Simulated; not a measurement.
Geometry optimisation: input, command and trajectory.

```yaml
crystal:
  lattice:
    - [2.8711992122, 0.0, 0.0]
    - [-1.4355996061, 2.4865314571, 0.0]
    - [0.0, 0.0, 3.9065978968]
  atoms:
    - { symbol: Co, position: [0.3333333333, 0.6666666667, 0.25], spin: 1.26 }
    - { symbol: Co, position: [0.6666666667, 0.3333333333, 0.75], spin: 1.26 }
    - { symbol: H, position: [0.3333333333, 0.6666666667, 0.75] }
    - { symbol: H, position: [0.6666666667, 0.3333333333, 0.25] }
basis:
  ecutwfc: 420
kpoints:
  mp_grid: { grid: [12, 12, 10] }
hamiltonian:
  xc: pbe
scf:
  occupations: { method: gaussian, width: 0.1 }
output:
  forces: true
  stress: true
  eigenvalues: true
  populations: true
magnetization:
  spin_polarized: true
relax:
  adjacent_minimum: "off"
  f_tol: 0.025
  max_steps: 70
  cell: { stress_tol: 0.12 }
```

```bash
dft run input.yaml --threads 2 --pin off --max-ram 5120MiB --backend cpu --events-out ev --progress --plain --runs-dir out
```

Level of theory: DFT PBE, scalar-relativistic, plane waves, PAW.

Of 4 frames 4 are shown, positions in Å and forces in eV/Å; the SCF threshold varies from step to step. Steps run on the plane waves of an earlier cell, with a Pulay correction in the pressure. The basis is chosen afresh for the last frame, the zero of the energies, and can be on the way; energy and pressure step there, also at an unchanged geometry.

```xyz
4
Lattice="2.8712 0.0000 0.0000 -1.4356 2.4865 0.0000 0.0000 0.0000 3.9066" Properties=species:S:1:pos:R:3:forces:R:3 pbc="T T T" step=1 free_energy_over_end_meV_per_atom=0.05 pressure_GPa=0.40
Co    0.0000    1.6577    0.9766    0.0000    0.0000    0.0000
Co    1.4356    0.8288    2.9299    0.0000    0.0000    0.0000
H     0.0000    1.6577    2.9299    0.0000    0.0000    0.0000
H     1.4356    0.8288    0.9766    0.0000    0.0000    0.0000
4
Lattice="2.8713 0.0000 0.0000 -1.4357 2.4867 0.0000 0.0000 0.0000 3.9117" Properties=species:S:1:pos:R:3:forces:R:3 pbc="T T T" step=2 free_energy_over_end_meV_per_atom=0.03 pressure_GPa=0.14
Co    0.0000    1.6578    0.9779    0.0000    0.0000    0.0000
Co    1.4357    0.8289    2.9338    0.0000    0.0000    0.0000
H     0.0000    1.6578    2.9338    0.0000    0.0000    0.0000
H     1.4357    0.8289    0.9779    0.0000    0.0000    0.0000
4
Lattice="2.8699 0.0000 0.0000 -1.4349 2.4854 0.0000 0.0000 0.0000 3.9190" Properties=species:S:1:pos:R:3:forces:R:3 pbc="T T T" step=3 free_energy_over_end_meV_per_atom=0.02 pressure_GPa=-0.04
Co    0.0000    1.6569    0.9797    0.0000    0.0000    0.0000
Co    1.4349    0.8285    2.9392    0.0000    0.0000    0.0000
H     0.0000    1.6569    2.9392    0.0000    0.0000    0.0000
H     1.4349    0.8285    0.9797    0.0000    0.0000    0.0000
4
Lattice="2.8699 0.0000 0.0000 -1.4349 2.4854 0.0000 0.0000 0.0000 3.9190" Properties=species:S:1:pos:R:3:forces:R:3 pbc="T T T" step=4 free_energy_over_end_meV_per_atom=0.00 pressure_GPa=-0.04
Co    0.0000    1.6569    0.9797    0.0000    0.0000    0.0000
Co    1.4349    0.8285    2.9392    0.0000    0.0000    0.0000
H     0.0000    1.6569    2.9392    0.0000    0.0000    0.0000
H     1.4349    0.8285    0.9797    0.0000    0.0000    0.0000
```

The run took 21 s on 2 threads of Arm Neoverse V2, on a shared host, peak memory 0.41 GiB.